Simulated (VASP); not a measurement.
# LiAg (Pm-3m) in VASP: relaxation of cell and atoms with PBE

Aim: the relaxation of cell and atoms of LiAg with PBE.

All numbers are computed with VASP 6.6.1; they aren't measurements. Logs are shortened: lines on timing, memory, paths and dates and some standing lists are left out, and cuts for length are marked.

**1. The cell of the first run**

Symmetry: Pm-3m, No. 221, cubic system. Conventional cell: a = 3.179 Å, b = 3.179 Å, c = 3.179 Å, α = 90.00°, β = 90.00°, γ = 90.00°. Li (site symmetry m-3m) has 8 Ag at 2.75 Å and 6 Li at 3.18 Å within 3.6 Å. Ag (site symmetry m-3m) has 8 Li at 2.75 Å and 6 Ag at 3.18 Å within 3.6 Å.

**2. Relaxation of cell and atoms, PBE**

Input file INCAR:

```
SYSTEM = LiAg
PREC = Accurate ; ENCUT = 600
EDIFF = 1E-6 ; ISMEAR = -1
SIGMA = 0.15 ; LREAL = .False.
LASPH = .True. ; NELM = 100
ALGO = Normal ; ISIF = 3
LWAVE = .False. ; LCHARG = .False.
GGA = PE ; IBRION = 2
NSW = 80 ; EDIFFG = -0.001
```

Input file KPOINTS:

```
regular mesh
0
Gamma
  14 14 14
  0 0 0
```

Input file POSCAR:

```
LiAg
1.0
    3.1793668996      0.0000000000      0.0000000000
    0.0000000000      3.1793668996      0.0000000000
    0.0000000000      0.0000000000      3.1793668996
Li Ag
1 1
Direct
    0.0000000000      0.0000000000      0.0000000000
    0.5000000000      0.5000000000      0.5000000000
```

Potentials or basis: VASP PAW PBE potentials, release 64 (Li_sv, Ag).

Started as:

```console
> cat potpaw_PBE.64/Li_sv/POTCAR potpaw_PBE.64/Ag/POTCAR > POTCAR
> mpirun -np 1 vasp_std > vasp.out
```

OUTCAR:

```text
SYSTEM = LiAg
   PREC = Accurate
   ENCUT = 600
   EDIFF = 1E-6
   ISMEAR = -1
   LREAL = .False.
   LASPH = .True.
   NELM = 100
   ISIF = 3
   GGA = PE
   IBRION = 2
   NSW = 80
   EDIFFG = -0.001

 ion  position               nearest neighbor table
   1  0.000  0.000  0.000-   2 2.75   2 2.75   2 2.75   2 2.75   2 2.75   2 2.75   2 2.75   2 2.75

   2  0.500  0.500  0.500-   1 2.75   1 2.75   1 2.75   1 2.75   1 2.75   1 2.75   1 2.75   1 2.75

  LATTYP: Found a simple cubic cell.
 ALAT       =     3.1793668996

  Lattice vectors:

 A1 = (   3.1793668996,   0.0000000000,   0.0000000000)
 A2 = (   0.0000000000,   3.1793668996,   0.0000000000)
 A3 = (   0.0000000000,   0.0000000000,   3.1793668996)

Analysis of symmetry for initial positions (statically):
=====================================================================
 Subroutine PRICEL returns:
 Original cell was already a primitive cell.

 Routine SETGRP: Setting up the symmetry group for a
 simple cubic supercell.

 Subroutine GETGRP returns: Found 48 space group operations
 (whereof 48 operations were pure point group operations)
 out of a pool of 48 trial point group operations.

The static configuration has the point symmetry O_h .

Analysis of symmetry for dynamics (positions and initial velocities):
=====================================================================
 Subroutine PRICEL returns:
 Original cell was already a primitive cell.

 Routine SETGRP: Setting up the symmetry group for a
 simple cubic supercell.

 Subroutine GETGRP returns: Found 48 space group operations
 (whereof 48 operations were pure point group operations)
 out of a pool of 48 trial point group operations.

The dynamic configuration has the point symmetry O_h .

 Subroutine INISYM returns: Found 48 space group operations
 (whereof 48 operations are pure point group operations),
 and found     1 'primitive' translations

----------------------------------------------------------------------------------------

                                     Primitive cell

  volume of cell :      32.1382

  direct lattice vectors                    reciprocal lattice vectors
[... 96 lines left out ...]
   TEBEG  =    0.0;   TEEND  =   0.0 temperature during run
   PSTRESS=    0.0 pullay stress
   NELECT =      14.0000    total number of electrons
   NUPDOWN=      -1.0000    fix difference up-down
   EMIN   =  10.00;   EMAX   =-10.00  energy-range for DOS
   EFERMI =   0.00;   METHOD = LEGACY
   ISMEAR =    -1;   SIGMA  =   0.15  broadening in eV -4-tet -1-fermi 0-gaus
   EFERMI_NEDOS =   21; number of points for ismear=-14 and -15
   IALGO  =     38    algorithm
   IMIX   =      4    mixing-type and parameters
     AMIX     =   0.40;   BMIX     =  1.00
     AMIX_MAG =   1.60;   BMIX_MAG =  1.00
  volume/ion in A,a.u.               =      16.07       108.44
  Fermi-wavevector in a.u.,A,eV,Ry     =   1.241015  2.345177 20.954564  1.540117
  Thomas-Fermi vector in A             =   2.375430
   LORBIT       =      0    0 simple, 1 ext, 2 COOP (PROOUT), +10 PAW based schemes
   GGA     = PE    functional components
   LHFCALC =     F    Hartree Fock is set to
   AEXX    =    0.0000 exact exchange contribution
   IVDW    =     0    specifies the selected vdW correction
   LEPSILON=     F    determine dielectric tensor
   LRPA    =     F    only Hartree local field effects (RPA)
 conjugate gradient relaxation of ions
 non-spin polarized calculation
  energy-cutoff  :      600.00
  volume of cell :       32.14
 maximum number of plane-waves:      1108
 NGX is ok and might be reduce to    28
   NGX = 13   NGY = 13   NGZ = 13

--------------------------------------- Ionic step        1  -------------------------------------------

 number of electron      13.9999996 magnetization

 Free energy of the ion-electron system (eV)
  ---------------------------------------------------
  ext. energy  EPLUGINS =         0.00000000
  ---------------------------------------------------
  free energy    TOTEN  =        -5.09351683 eV

  energy without entropy =       -5.04838779  energy(sigma->0) =       -5.07095231

------------------------ aborting loop because EDIFF is reached ----------------------------------------

  FORCE on cell =-STRESS in cart. coord.  units (eV):
  Direction    XX          YY          ZZ          XY          YZ          ZX
  --------------------------------------------------------------------------------------
  -------------------------------------------------------------------------------------
  Total       -0.0282855     -0.0282855     -0.0282855      0.0000000      0.0000000     -0.0000000
  in kB       -1.4101085     -1.4101085     -1.4101085      0.0000000      0.0000000     -0.0000000
  external PRESSURE =      -1.4101085 kB  Pullay stress =       0.0000000 kB
[... 167 lines left out ...]
--------------------------------------- Ionic step        6  -------------------------------------------

 number of electron      13.9999995 magnetization

 Free energy of the ion-electron system (eV)
  ---------------------------------------------------
  ext. energy  EPLUGINS =         0.00000000
  ---------------------------------------------------
  free energy    TOTEN  =        -5.09356476 eV

  energy without entropy =       -5.04846103  energy(sigma->0) =       -5.07101290

 E-fermi :   5.1423     XC(G=0): -10.1797

 val. band max:        5.1421335934   @ k =   0.5000   0.3571   0.2143
 cond. band min:       5.1510339415   @ k =   0.5000   0.3571   0.0714
 fundamental gap:      0.0089003481
 Fermi energy:         5.1422872374

 k-point     1 :       0.0000    0.0000    0.0000
  band No.  band energies     occupation
      1     -40.7069      2.00000
      2      -0.9081      2.00000
      3      -0.1556      2.00000
      4      -0.1556      2.00000
      5       1.2043      2.00000
      6       1.2043      2.00000
      7       1.2043      2.00000
      8      11.9482      0.00000
      9      11.9482      0.00000
     10      11.9482      0.00000
     11      16.6443      0.00000
[... 309 lines left out ...]
 k-point    24 :       0.3571    0.2143    0.0000
  band No.  band energies     occupation
      1     -40.7016      2.00000
      2      -0.0180      2.00000
      3       0.3350      2.00000
      4       0.5163      2.00000
      5       0.8217      2.00000
      6       1.0612      2.00000
      7       2.0502      2.00000
      8       6.4987      0.00024
      9      11.3253      0.00000
     10      14.9078      0.00000
     11      15.2480      0.00000

 [... further k-points ...]
[... 5 lines left out ...]
  --------------------------------------------------------------------------------------
  -------------------------------------------------------------------------------------
  Total       -0.0015091     -0.0015091     -0.0015091      0.0000000     -0.0000000      0.0000000
  in kB       -0.0754795     -0.0754795     -0.0754795      0.0000000     -0.0000000      0.0000000
  external PRESSURE =      -0.0754795 kB  Pullay stress =       0.0000000 kB
[... 17 lines left out ...]
  FREE ENERGIE OF THE ION-ELECTRON SYSTEM (eV)
  ---------------------------------------------------
  free  energy   TOTEN  =        -5.0935647635 eV

  energy  without entropy=       -5.0484610347  energy(sigma->0) =       -5.07101290

 reached required accuracy - stopping structural energy minimisation
```

Wall time 45 s (1 thread of Intel Xeon 6975P-C (Granite Rapids), shared host); peak memory 0.2 GiB.

Results:

- Free energy: -5.0936 eV
- Relaxed volume: 16.02 Å³/atom
- Relaxed cell: a = 3.176 Å, b = 3.176 Å, c = 3.176 Å, α = 90.00°, β = 90.00°, γ = 90.00°
- Space group after relaxing (to 0.1 Å): Pm-3m (No. 221)
- Energy gained by relaxing: 0.0 meV/atom
- Ionic steps: 6
- Pressure after relaxing: 0.0 GPa
- Band gap on the k mesh: zero (bands 7 and 8 overlap by 5.66 eV)

Final structure:
```
Li Ag
1.0
     3.17587    0.00000    0.00000
     0.00000    3.17587    0.00000
     0.00000    0.00000    3.17587
Li Ag
1 1
Direct
  0.00000 0.00000 0.00000
  0.50000 0.50000 0.50000
```

Levels at points of the mesh, in eV from the Fermi level:
```
           k point  band 3  band 4  band 5  band 6  band 7  band 8  band 9  band 10  band 11
(0.00, 0.00, 0.00)   -5.30   -5.30   -3.94   -3.94   -3.94    6.81    6.81     6.81    11.50
(0.50, 0.00, 0.00)   -5.13   -4.45   -4.45   -3.89   -1.67   -1.32   11.33    11.33    11.42
(0.50, 0.50, 0.00)   -4.94   -4.33   -4.33   -3.48    0.13    0.13    2.35     6.60    11.59
(0.50, 0.50, 0.50)   -5.30   -5.30   -3.45   -3.45    4.34    4.34    4.34     6.19     6.19
```

Caveat: the cutoff is under 1.25 times the usual one of these potentials, so pressure, stress and relaxed cells hold a basis-set (Pulay) error.
